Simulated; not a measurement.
TiRh under changes of volume

One of the cells (15.116 Å³/atom); the others are scaled copies at fixed shape and fractional positions:

```
Rh Ti
1.0
     3.11520    0.00000    0.00000
     0.00000    3.11520    0.00000
     0.00000    0.00000    3.11520
Rh Ti
1 1
Direct
  0.00000 0.00000 0.00000
  0.50000 0.50000 0.50000
```

The cell comes from a database or a generator and needn't be the stable form of this composition.

* Program: an electronic-structure code
* Functional: r2SCAN
* Potentials or basis: all-electron LAPW, scalar-relativistic
* Cutoff: 263 eV (chosen from the basis error)
* Basis error allowed: 0.001 eV/atom
* k mesh: 9 × 9 × 9
* Occupations: fermi-dirac, width 0.05 eV
* Spin: no spin polarisation

```tsv
volume (Å³/atom)	energy over the lowest point (meV/atom)	pressure (GPa)
14.209	14.27	8.5
14.511	2.80	3.7
14.813	0.00	-0.6
15.116	4.96	-4.5
15.418	16.85	-8.0
15.720	?	?
16.023	58.53	-13.8
```

Q: What does the run at 15.720 Å³/atom give?

A: Energy over the lowest point 34.92 meV/atom; pressure -11.1 GPa.

Worked out: A Birch-Murnaghan fit of order 3 (a polynomial in V^(-2/3)) to the other rows has its minimum at 14.77 Å³/atom with B0 = V·E''(V) = 204 GPa and B' = 4.6. It gives 34.89 meV/atom at 15.720 Å³/atom, against the run's 34.92, and -dE/dV = -11.1 GPa, against -11.1.

Energies are extrapolated to zero smearing.

Time and hardware: 7 timed runs behind this (r2SCAN single point; inputs of 2 atoms) took 8.3 to 9.7 s of wall time each (median 8.7 s), on one thread of AMD EPYC 7R43 (Zen 3). Launch command: `dft run input.yaml --threads 1 --pin off --max-ram 3072MiB --backend cpu --events-out ev --progress --plain --runs-dir out`. The hosts were shared with other jobs. The program was a development build.
